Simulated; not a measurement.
# TiRh: the effect of functional

The system is TiRh.

```
Rh Ti
1.0
     2.98800    0.00000    0.00000
     0.00000    2.98800    0.00000
     0.00000    0.00000    3.35000
Rh Ti
1 1
Direct
  0.00000 0.00000 0.00000
  0.50000 0.50000 0.50000
```

Alike in all runs:

```yaml
Program: an electronic-structure code
Task: band structure
Potentials_or_basis: all-electron LAPW, scalar-relativistic
Basis_error_allowed: 0.001 eV/atom
k_mesh: 9 × 9 × 8
Occupations: fermi-dirac, width 0.05 eV
Spin: no spin polarisation
```

One run gave: pressure -3.0 GPa. Which functional did it use?
A. PBEsol
B. LDA
C. r2SCAN

C.

| functional | cutoff | pressure (GPa) |
| --- | --- | --- |
| PBEsol | 263 eV (chosen from the basis error) | -6.7 |
| LDA | 263 eV (chosen from the basis error) | -11.9 |
| r2SCAN | 264 eV (chosen from the basis error) | -3.0 |

Run times: 3 timed runs behind this (inputs of 2 atoms) needed 17 to 25 s of wall time each, on one thread of Intel Xeon 6975P-C (Granite Rapids) or Intel Xeon at 2.7 GHz. The hosts were shared with other jobs. The program was a development build.
